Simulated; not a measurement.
HfI4: I-127 nuclear quadrupole resonance

Cell: a Materials Project structure (computed, not necessarily an observed phase), atoms as given.

```cif
data_HfI4
_symmetry_space_group_name_H-M 'C2/c'
_symmetry_Int_Tables_number 15
_cell_length_a 12.1837
_cell_length_b 12.1484
_cell_length_c 13.0725
_cell_angle_alpha 90.000
_cell_angle_beta 116.057
_cell_angle_gamma 90.000
loop_
_atom_site_label
_atom_site_type_symbol
_atom_site_symmetry_multiplicity
_atom_site_Wyckoff_symbol
_atom_site_fract_x
_atom_site_fract_y
_atom_site_fract_z
Hf Hf 8 f 0.5761 0.3632 0.6242
I5 I 8 f 0.5599 0.3881 0.1174
I6 I 8 f 0.8333 0.1177 0.1337
I8 I 8 f 0.3025 0.1215 0.1374
I11 I 8 f 0.4473 0.8575 0.3894
```

One atom of each set is listed; the run and its k-mesh use a cell of 20 atoms with edges of 8.60, 8.60, 13.07 Å.

Computed with an electronic-structure code: DFT, r2SCAN, plane waves and PAW, scalar-relativistic, 500 eV cutoff, Γ-centred 4×4×3 k-points, Fermi–Dirac smearing 0.01 eV.

I-127: I = 5/2, Q = -688.2 mb (year-2017 value). Static lattice, zero field.

(1) Predict the zero-field I-127 lines of each site.

## Answers

(1) For I = 5/2 and η = 0 the lines are 3|C_Q|/20 and twice that; η pulls their ratio below 2.

```json
{"site": "I5", "atoms": "4", "V_zz (10²¹ V/m²)": "-26.5", "C_Q (MHz)": "442", "η": "0.52", "line frequencies (MHz)": "83.4, 126.5"}
{"site": "I6", "atoms": "4", "V_zz (10²¹ V/m²)": "-26.3", "C_Q (MHz)": "438", "η": "0.53", "line frequencies (MHz)": "83.3, 125.1"}
{"site": "I8", "atoms": "4", "V_zz (10²¹ V/m²)": "19.18", "C_Q (MHz)": "-319", "η": "0.48", "line frequencies (MHz)": "58.6, 91.9"}
{"site": "I11", "atoms": "4", "V_zz (10²¹ V/m²)": "18.83", "C_Q (MHz)": "-313", "η": "0.42", "line frequencies (MHz)": "55.4, 91.0"}
```

At I5 and I6 V_zz stands upright on the plane of its two bonds (within 5°) in each case. At I8 and I11 V_zz points along its bond to Hf (within 4°) in each case.

Without spin–orbit coupling the gradients at and beside Hf and I can be off by some per cent, at some sites by more. With these PAW files V_zz is typically within 2 to 3 % of all-electron values, but misses above 10 % occur on I.

Hardware: 4 threads of Arm Neoverse N1 (aarch64; 36 cores open to the job, memory cap 8.0 GiB, no GPU), a shared host with a load of 0.9 a core. Wall time 6.4 min, CPU time 25 min, peak memory 6.7 GiB.
